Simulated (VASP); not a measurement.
# Find the fault: PbS, self-consistent run

PbS, P1 (no. 1), 4 atoms in the cell. PBE; PAW potentials Pb_d, S (PBE set).

The atoms are moved at random off their ideal places.

The run ends normally, but its results are wrong: energy higher by 59.3 meV/atom; forces off by up to 0.2739 eV/Å; pressure -1.47 in place of 0.78 GPa.

The input:

INCAR:
```
SYSTEM = PbS
PREC = Accurate ; ENCUT = 400
EDIFF = 1E-7 ; ISMEAR = 0
SIGMA = 0.02 ; LREAL = .False.
LASPH = .True. ; ALGO = Normal
NELM = 100 ; ISIF = 2
LWAVE = .False. ; LCHARG = .False.
NGX = 16 ; NGY = 16
NGZ = 10
```

KPOINTS:
```
k-points
0
Gamma
  6 6 5
```

POSCAR:
```
PbS
1.0
    2.0799526950     -5.9912968650      0.0000000000
    2.0799526950      5.9912968650      0.0000000000
    0.0000000000      0.0000000000      4.2793209400
Pb S
2 2
Direct
    0.1313030000      0.8701480000      0.2498770000
    0.8732490000      0.1301630000      0.7486800000
    0.3527310000      0.6423660000      0.2506970000
    0.6450540000      0.3539170000      0.7472860000
```

Commands:
```
cat potpaw_PBE.64/Pb_d/POTCAR potpaw_PBE.64/S/POTCAR > POTCAR
mpirun -np 1 vasp_std > vasp.out
```

## Answer

Cause: FFT grid far too small.

Changes that mend it:
```
- NGX = 16
- NGY = 16
- NGZ = 10
```

The working inputs serve as the yardstick here. Their own meshes and cutoffs needn't be converged.

Wall time of the runs with 4 atoms in the input: PBE single point (2 runs), 21 to 93 s each; PBE relaxation, 18 min. They ran on one MPI rank of Intel Xeon 6975P-C (Granite Rapids). Each time covers all that its run computed. The hosts were shared with other jobs, which can slow a run.
